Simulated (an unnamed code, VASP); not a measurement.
## One calculation of CsI, two programs

```xyz
2
Lattice="4.5667 0.0000 0.0000 0.0000 4.5667 0.0000 0.0000 0.0000 4.5667" Properties=species:S:1:pos:R:3 pbc="T T T"
Cs   -0.3000    0.0000    0.0000
I     2.2833    2.2833    2.2833
```

Alike in both runs: task single point; functional PBEsol; k mesh 6 × 6 × 6; occupations gaussian, width 0.05 eV; no spin polarisation.

|  | VASP | unnamed code |
| --- | --- | --- |
| version | VASP 6.6.1 | unnamed code |
| potentials or method | VASP PAW PBE potentials, release 64 (Cs_sv, I) | scalar-relativistic, plane waves, PAW |
| plane-wave cutoff (eV) | 520 | 420 |
| valence electrons in the cell | 16 | 26 |

VASP gave:

```
gap on the k mesh at the Fermi level (eV)       : 3.73
least direct gap on the mesh (eV)               : 3.81
pressure (GPa)                                  : -0.1
largest component of the traceless stress (GPa) : 0.08
rms of the force components (eV/Å)              : 0.115
```

**Question.** Which values does the unnamed code return?

**Answer.** gap on the k mesh at the Fermi level (eV): 3.74; least direct gap on the mesh (eV): 3.82; pressure (GPa): -0.2; largest component of the traceless stress (GPa): 0.08; rms of the force components (eV/Å): 0.113.

Atom by atom the forces differ by 0.002 eV/Å (rms over components). The two sets of potentials don't hold the same shells in valence.

Caveats: the PAW data sets were made with another functional, which shifts forces and pressure a little (VASP); spin-orbit coupling is left out, which moves the levels of the heavy elements. A k mesh can miss the band edges.
